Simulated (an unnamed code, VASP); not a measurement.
**InGaAs2: VASP beside the unnamed code**

File INCAR:

```
SYSTEM = InGaAs2
PREC = Accurate
ENCUT = 520
EDIFF = 1E-7
ISMEAR = -1
SIGMA = 0.05
LREAL = .False.
LASPH = .True.
NELM = 80
ALGO = Normal
ISIF = 2
LWAVE = .False.
LCHARG = .False.
GGA = PS
NBANDS = 26
```

KPOINTS

```
Automatic mesh
0
Gamma
  7 7 7
  0 0 0
```

File POSCAR:

```
InGaAs2
1.0
    2.1284181916      1.2288428159      6.9462106708
   -2.1284181916      1.2288428159      6.9462106708
    0.0000000000     -2.4576856316      6.9462106708
In As Ga
1 2 1
Direct
    0.6248580000      0.6248580000      0.6248580000
    0.4956040000      0.4956040000      0.4956040000
    0.0047500000      0.0047500000      0.0047500000
    0.1247890000      0.1247890000      0.1247890000
```

File input.yaml:

```yaml
crystal:
  lattice:
    - [2.1284181916, 1.2288428159, 6.9462106708]
    - [-2.1284181916, 1.2288428159, 6.9462106708]
    - [0.0, -2.4576856316, 6.9462106708]
  atoms:
    - { symbol: In, position: [0.624858, 0.624858, 0.624858] }
    - { symbol: As, position: [0.495604, 0.495604, 0.495604] }
    - { symbol: As, position: [0.00475, 0.00475, 0.00475] }
    - { symbol: Ga, position: [0.124789, 0.124789, 0.124789] }
hamiltonian:
  xc: pbesol
  pseudopotentials: { kind: paw }
kpoints:
  mp_grid: { grid: [7, 7, 7] }
scf:
  occupations: { method: fermi_dirac, width: 0.05 }
output:
  forces: true
  stress: true
  eigenvalues: true
  write_density: true
  write_potential: true
  elf: true
  volumetric_format: npy
```

Change from the starting cell: volume scaled by 1.02.

Alike in both runs: task single point; functional PBEsol; k mesh 7 × 7 × 7; occupations fermi-dirac, width 0.05 eV; no spin polarisation.

|  | VASP | unnamed code |
| --- | --- | --- |
| version | VASP 6.6.1 | unnamed code |
| potentials or method | VASP PAW PBE potentials, release 64 (In_d, As, Ga_d) | unnamed-code PAW |
| plane-wave cutoff (eV) | 520 | 420 |
| valence electrons in the cell | 36 | 56 |

|  | VASP | unnamed code | unnamed code less VASP |
| --- | --- | --- | --- |
| gap on the k mesh at the Fermi level (eV) | none | none | - |
| pressure (GPa) | -3.5 | -3.6 | -0.09 |
| largest component of the traceless stress (GPa) | 0.06 | 0.06 | -0.001 |
| rms of the force components (eV/Å) | 0.007 | 0.008 | +0.0006 |

Atom by atom the forces differ by 0.001 eV/Å (rms over components). A gap of «none» marks a metal or a gap that the smearing closes. The two sets of potentials don't hold the same shells in valence.

Caveats: the PAW data sets were made with another functional, which shifts forces and pressure a little (VASP); the PAW data sets come from PBE, with cores solved anew for the run's functional, which leaves a small shift of forces and pressure (unnamed code).

Run times:

- unnamed code: 13 s of wall time on 1 thread of an Intel Xeon at 2.3 GHz, started by `dft run input.yaml --threads 1 --pin off --max-ram 3584MiB --backend cpu --events-out ev --progress --plain --runs-dir out`.

Each run was timed once on a host shared with other jobs, which can slow it. A run may also have computed things that aren't shown. The unnamed code was a development build. These times show the scale of the cost.
